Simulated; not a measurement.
The system is Si.

```
CELL_PARAMETERS angstrom
-1.62691 1.62691 1.32033
1.62691 -1.62691 1.32033
1.62691 1.62691 -1.32033
ATOMIC_POSITIONS crystal
Si 0.00000 0.00000 0.00000
```

This isn't the form of Si at room conditions, which is diamond.

- Program: an electronic-structure code
- Task: relaxation of cell and atoms
- Functional: HSEsol
- Potentials or basis: built-in PAW
- Cutoff: 420 eV (not typed: the program's choice for these potentials)
- k mesh: 7 × 7 × 7
- Occupations: fermi-dirac, width 0.05 eV
- Spin: no spin polarisation

At the start: volume 13.98 Å³/atom.

Question: Where does the relaxation end?

Answer: It ends after 7 steps and the volume is 14.04 Å³/atom (+0.4 %); space group I4/mmm (No. 139, to 0.05 Å).

Step by step:
```tsv
step	energy change (eV)	largest force (eV/Å)	volume (Å³)
1	0.0000	0.0000	13.98
2	-0.0054	0.0000	14.02
3	-0.0069	0.0000	14.02
4	-0.0077	0.0000	14.03
5	-0.0078	0.0000	14.04
6	-0.0078	0.0000	14.04
7	-0.0079	0.0000	14.04
```

Final structure:
```
Si
1.0
    -1.64934    1.64934    1.28987
     1.64934   -1.64934    1.28987
     1.64934    1.64934   -1.28987
Si
1
Direct
  0.00000 0.00000 0.00000
```

Caveat: the k mesh is coarse (spacing up to 0.44 Å⁻¹), so the values aren't converged, least of all with exact exchange; the plane-wave basis is chosen anew once the cell has moved, so the energies of steps on either side of that aren't comparable; the PAW data sets come from PBE, with cores solved anew for the run's functional, which leaves a small shift of forces and pressure.

Timing: the HSEsol cell relaxation behind this took 62 s (wall time) on one NVIDIA H100 GPU, with 2 threads of AMD EPYC 7R13 (Zen 3). The host was shared with other jobs. The program was a development build.
